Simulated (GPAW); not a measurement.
The system is C.

```
C
1.0
     0.00000    1.78337    1.78337
     1.78337    0.00000    1.78337
     1.78337    1.78337    0.00000
C
2
Direct
  0.75000 0.75000 0.75000
  0.50000 0.50000 0.50000
```

This isn't the form of C at room conditions, which is graphite.

* Program: GPAW 26.7.0
* Task: relaxation of cell and atoms
* Functional: RPBE
* Potentials or basis: the program's PAW data sets (release 1.2.1) made for this functional
* Cutoff: 800 eV
* Basis: pw
* k mesh: 13 × 13 × 13
* Occupations: fermi-dirac, width 0.05 eV
* Spin: no spin polarisation

At the start: pressure 7.6 GPa; volume 5.67 Å³/atom.

Problem. Where does the relaxation end?

Solution. Over 3 steps the energy falls by 2.8 meV/atom and the volume is 5.77 Å³/atom (+1.7 %); space group Fd-3m (No. 227, to 0.05 Å).

Step by step:
| step | energy change (eV) | largest force (eV/Å) | pressure (GPa) | volume (Å³) |
| --- | --- | --- | --- | --- |
| 1 | 0.0000 | 0.0000 | 7.60 | 11.34 |
| 2 | -0.0029 | 0.0000 | 5.04 | 11.41 |
| 3 | -0.0057 | 0.0000 | 0.07 | 11.54 |

Final structure:
```
C
1.0
     0.00000    1.79368    1.79368
     1.79368    0.00000    1.79368
     1.79368    1.79368    0.00000
C
2
Direct
  0.75000 0.75000 0.75000
  0.50000 0.50000 0.50000
```

The cell as given is a measured one (5.67 Å³/atom); RPBE puts the equilibrium volume +1.7 % from it, thermal expansion not counted.

Caveat: the real-space grid changes only in steps as the cell moves.

Time and hardware: the RPBE cell relaxation behind this (2 atoms in its input) took 37 s (wall time) on one thread of Arm Neoverse V1. The host was shared, so the time is rough.
